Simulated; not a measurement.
## Defect calculation, host ZrO2

These are results of DFT PBEsol, scalar-relativistic, plane waves, PAW, not measurements. (420 eV cutoff, 2×2×2 k-mesh, shifted by half a step, Gaussian smearing of 0.01 eV, collinear spin in charge 0 alone)

Host crystal, relaxed:

```cif
data_structure
_symmetry_space_group_name_H-M 'P 1'
_symmetry_Int_Tables_number 1
_cell_length_a 5.1282
_cell_length_b 5.2113
_cell_length_c 5.2954
_cell_angle_alpha 90.000
_cell_angle_beta 99.616
_cell_angle_gamma 90.000
_cell_volume 139.53
loop_
_atom_site_label
_atom_site_type_symbol
_atom_site_fract_x
_atom_site_fract_y
_atom_site_fract_z
_atom_site_occupancy
Zr1 Zr 0.72281 0.95676 0.79061 1
Zr2 Zr 0.72281 0.54324 0.29061 1
Zr3 Zr 0.27719 0.45676 0.70939 1
Zr4 Zr 0.27719 0.04324 0.20939 1
O1 O 0.07003 0.16343 0.84124 1
O2 O 0.07003 0.33657 0.34124 1
O3 O 0.55139 0.25773 0.02034 1
O4 O 0.44861 0.75773 0.47966 1
O5 O 0.55139 0.24227 0.52034 1
O6 O 0.44861 0.74227 0.97966 1
O7 O 0.92997 0.66343 0.65876 1
O8 O 0.92997 0.83657 0.15876 1
```

Supercell of 48 atoms, rows in host cell vectors: -1 -1 -1; 1 -1 1; -1 1 1. Atoms relax at the host's cell, keeping the symmetry that the supercell leaves at the site. The cell is small, so energies carry finite-size errors of tenths of an eV. The host's Kohn–Sham gap is 3.59 eV. Atoms are taken from and returned to the elements' standard states. Charged cells are corrected for image charges with the computed static dielectric tensor (mean 20.5) and aligned with the host's potential at far atoms (alignment terms reach 0.06 eV). No band-filling term is added, and the Fermi level counts from the host's valence band top.

The defect is a foreign atom on an O site at (0.070, 0.163, 0.841) of the host cell.

| charge | E_f at the valence band top (eV) | over the neutral state (eV) | moment (μB) | largest move (Å) | atoms near the site |
| --- | --- | --- | --- | --- | --- |
| +1 | 5.55 | 0.04 | 0.00 | 0.12 | 2 Zr at 2.13 Å, 1 Zr at 2.26 Å, 2 O at 2.62 Å, 1 O at 2.63 Å, 1 O at 2.75 Å, 1 O at 2.77 Å |
| 0 | 5.51 | 0.00 | 1.00 | 0.09 | 2 Zr at 2.10 Å, 1 Zr at 2.19 Å, 1 O at 2.60 Å, 1 O at 2.63 Å |
| -1 | 6.41 | 0.90 | 0.00 | 0.09 | 1 Zr at 2.00 Å, 1 Zr at 2.02 Å, 1 Zr at 2.09 Å |

Among the charges computed the stable one is 0 at the valence band top, changing to -1 at 0.90 eV. Other sites of the defect weren't tried.

Problem. Which element is it? Judge by the nearest distance in charge 0 and covalent radii.
A. Ga
B. K
C. N
D. Be
E. Nb

Solution. C. The nearest neighbour is Zr at 2.10 Å, and the summed covalent radii with Zr are 2.71 Å for Be, 2.97 Å for Ga, 3.78 Å for K, 2.46 Å for N, 3.39 Å for Nb, so N fits best. Bonds can miss such sums by a tenth of an ångström or more.

Timing: 7 of the runs behind this (inputs of 2 to 48 atoms) took 1.2 s to 6.8 min of wall time each (median 12 s), on 4 threads of Arm Neoverse V2 (where recorded). For example: PBEsol single point, 12 s; PBEsol relaxation (3 runs), 2.6 to 6.8 min each. Launch command of the longest: `dft run input.yaml --threads 4 --pin off --max-ram 10240MiB --backend cpu --events-out ev --progress --plain --runs-dir out`. This isn't a like-for-like benchmark. Some machines were shared, and the program was a development build.
